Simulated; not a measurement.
Crystal: EuZn2P2.

```
Eu Zn P
1.0
     4.06419    0.00000    0.00000
    -2.03209    3.51969    0.00000
     0.00000    0.00000    6.91073
Eu Zn P
1 2 2
Cartesian
  0.0000 0.0000 0.0000
  0.0000 2.3465 4.3818
  2.0321 1.1732 2.5289
  0.0000 2.3465 1.8675
  2.0321 1.1732 5.0432
```

The cell is a database's computed one.

Base run:

```yaml
Program: an electronic-structure code
Functional: revPBE
Potentials_or_basis: built-in PAW
Cutoff: "420 eV (not typed: the program's choice for these potentials)"
k_mesh: 8 × 8 × 4
Occupations: fermi-dirac, width 0.05 eV
Spin: collinear spin, ferromagnetic start
Starting_moments: "[7.0, 0.0, 0.0, 0.0, 0.0] μB"
```

Its results: band gap on the k mesh none (metal or under the smearing width); pressure 2.3 GPa; net moment 7.00 μB per cell; site moments Eu +6.73; Zn +0.00; P -0.02 μB; largest force 0.229 eV/Å.

Task: After a change of settings the same cell gave: band gap on the k mesh none (metal or under the smearing width); pressure -3.2 GPa; net moment 6.99 μB per cell; site moments Eu +6.72; Zn +0.00; P -0.02 μB; largest force 0.138 eV/Å. Which change was it?
A. functional from revPBE to RPBE
B. functional from revPBE to r2SCAN; cutoff from 420 eV (not typed: the program's choice for these potentials) to 500 eV (not typed: the program's choice for these potentials)
C. functional from revPBE to PBEsol
D. functional from revPBE to BLYP

Result: C.

PBEsol binds more tightly than revPBE, so the same cell stands under less pressure.

Caveats: spin-orbit coupling is left out, which moves the levels of the heavy elements; a cell with one magnetic atom can't hold antiferromagnetic order, which such compounds often take; without U or exact exchange the f levels are misplaced, which can close gaps and shift moments and volumes; the PAW data sets come from PBE, with cores solved anew for the run's functional, which leaves a small shift of forces and pressure.

Runs at the PBE level aren't shown here.

Wall times with 5 atoms in the input: PBEsol band structure, 59 s; RPBE band structure, 59 s; revPBE band structure, 61 s; BLYP band structure, 62 s; r2SCAN band structure, 2 min. They ran on 2 threads of Intel Xeon at 2.5 GHz (Skylake/Cascade Lake). Launch command: `dft run input.yaml --threads 2 --pin off --max-ram 5632MiB --backend cpu --events-out ev --progress --plain --runs-dir out`. This isn't a like-for-like benchmark. The hosts were shared, and the program was a development build.
